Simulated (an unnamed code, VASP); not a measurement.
One calculation of TiS, two programs

```xyz
2
Lattice="3.1953 0.0000 0.0000 -1.5976 2.7672 0.0000 0.0000 0.0000 3.1652" Properties=species:S:1:pos:R:3 pbc="T T T"
Ti    1.5976    0.9224    0.0000
S     0.0000    0.0000    1.5826
```

Alike in both runs: task relaxation of shape and atoms at fixed volume; functional PBE; k mesh 15 × 15 × 14; occupations gaussian, width 0.1 eV; no spin polarisation.

```csv
,VASP,unnamed code
version,VASP 6.6.1,unnamed code
potentials or method,"VASP PAW PBE potentials, release 64 (Ti_sv, S)","scalar-relativistic, plane waves, PAW"
plane-wave cutoff (eV),600,420
valence electrons in the cell,18,18
```

|  | VASP | unnamed code | unnamed code less VASP |
| --- | --- | --- | --- |
| gap on the k mesh at the Fermi level, each at its own relaxed structure (eV) | none | none | - |
| relaxed volume (Å³/atom) | 13.99 | 13.99 | 0.000 |
| relaxed cell length with the largest relative difference (Å) | 3.177 | 3.177 | -0.0001 |

A gap of «none» marks a metal or a gap that the smearing closes.

How long it took:

- unnamed code: 41 s of wall time on 1 thread (processor not recorded), started by `dft run input.yaml --threads 1 --pin off --max-ram 2560MiB --backend cpu --events-out ev --progress --plain --runs-dir out`.

Each run was timed once on a shared host, so it is rough. The unnamed code's time covers its whole relaxation, of 4 steps. The unnamed code was a development build. These times show the scale of the cost.
